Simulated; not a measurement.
**SiO2 (P6_422): zone-centre phonons and dielectric response**

Perturbation theory with PBEsol in a PAW code on the PBEsol cell, ground state and force constants on a 6×6×4 mesh. (Simulation; spin polarisation is off.)

Space group P6_422 (No. 181), hexagonal; a = 5.081 Å, c = 5.559 Å in the conventional setting, 13.81 Å³ an atom. Si is surrounded by 4 O at 1.62 Å; O is surrounded by 2 Si at 1.62 Å.

```cif
data_structure
_symmetry_space_group_name_H-M 'P6_422'
_symmetry_Int_Tables_number 181
_cell_length_a 5.0806
_cell_length_b 5.0806
_cell_length_c 5.5586
_cell_angle_alpha 90.000
_cell_angle_beta 90.000
_cell_angle_gamma 120.000
_cell_volume 124.26
loop_
_atom_site_label
_atom_site_type_symbol
_atom_site_symmetry_multiplicity
_atom_site_Wyckoff_symbol
_atom_site_fract_x
_atom_site_fract_y
_atom_site_fract_z
_atom_site_occupancy
Si1 Si 3 c 0.00000 0.50000 0.33333 1
O1 O 6 j 0.58440 0.79220 0.83333 1
```

Optical modes without the longitudinal term (negative means imaginary):
```csv
ω (cm⁻¹),degeneracy,"IR intensity, summed over the level ((D/Å)²/amu)"
-63,1,0.00
74,2,0.03
232,2,0.00
343,1,0.00
374,2,0.00
387,1,0.00
388,2,22.59
395,1,14.44
416,1,0.00
659,2,0.00
758,1,0.00
763,2,6.52
1071,2,92.98
1075,1,48.74
1096,1,0.00
1174,2,0.00
```

One optical level at Γ is imaginary (63i cm⁻¹, printed negative): the cell isn't a minimum and would distort. Of the real levels 6 are infrared active, the strongest at 1071 cm⁻¹.

The clamped-ion dielectric constant comes out as 2.38 along x and y, 2.39 along z. Born charges, averaged over directions: Si +3.42, O -1.71 e.

For comparison, on the r2SCAN cell the mean ε∞ is 2.27 with r2SCAN (ground state on 6×6×4; least gap 6.29 eV in its run on 6×6×6 and the special points).

Time and hardware: 7 timed runs behind this needed 7.3 s to 1.8 min of wall time each (median 16 s), on 4 threads of Arm Neoverse V1. Of these: r2SCAN single point (9 atoms), 7.3 s; PBE band structure (9 atoms), 8.3 s; PBEsol relaxation (9 atoms), 13 s; PBE relaxation (9 atoms), 16 s; r2SCAN relaxation (9 atoms), 24 s; PBEsol phonon run, 80 s. This isn't a like-for-like benchmark. The hosts were shared, so the times are rough. The program was a development build.
